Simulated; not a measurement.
Crystal: Li.

```
Li
1.0
    -1.75465    1.75465    1.75465
     1.75465   -1.75465    1.75465
     1.75465    1.75465   -1.75465
Li
1
Direct
  0.00000 0.00000 0.00000
```

```yaml
Program: an electronic-structure code
Task: relaxation of cell and atoms
Functional: RPBE
Dispersion: D3(BJ)
Potentials_or_basis: all-electron LAPW, scalar-relativistic
Basis_error_allowed: 0.001 eV/atom
k_mesh: 11 × 11 × 11
Occupations: fermi-dirac, width 0.05 eV
Spin: no spin polarisation
```

At the start: volume 21.61 Å³/atom.

Question: Where does the relaxation end?

Answer: Over 7 steps the energy falls by 376.8 meV/atom and the volume is 11.94 Å³/atom (-44.8 %); space group Im-3m (No. 229, to 0.05 Å).

Step by step:
```tsv
step	energy change (eV)	largest force (eV/Å)	volume (Å³)
1	0.0000	0.0000	21.61
2	-0.1492	0.0000	18.60
3	-0.2751	0.0000	15.88
4	-0.3579	0.0000	13.45
5	-0.3765	0.0000	11.79
6	-0.3767	0.0000	11.94
7	-0.3768	0.0000	11.94
```

Final structure:
```
CELL_PARAMETERS angstrom
-1.43972 1.43972 1.43972
1.43972 -1.43972 1.43972
1.43972 1.43972 -1.43972
ATOMIC_POSITIONS crystal
Li 0.00000 0.00000 0.00000
```

The cell as given is a measured one (21.61 Å³/atom); RPBE+D3(BJ) puts the equilibrium volume -44.8 % from it, thermal expansion not counted.

Caveat: the volume moved by over 15 %; the volume moved by -45 % from the deposited cell, more than functionals usually miss; pairwise dispersion overbinds metals, which lowers pressure and volume.

The RPBE+D3(BJ) cell relaxation behind this took 3.9 s (wall time) on one thread of Intel Xeon at 2.7 GHz, with a peak memory of 0.23 GiB. The command was `dft run input.yaml --threads 1 --pin off --max-ram 3072MiB --backend cpu --events-out ev --progress --plain --runs-dir out`. The host was shared, and the program was a development build.
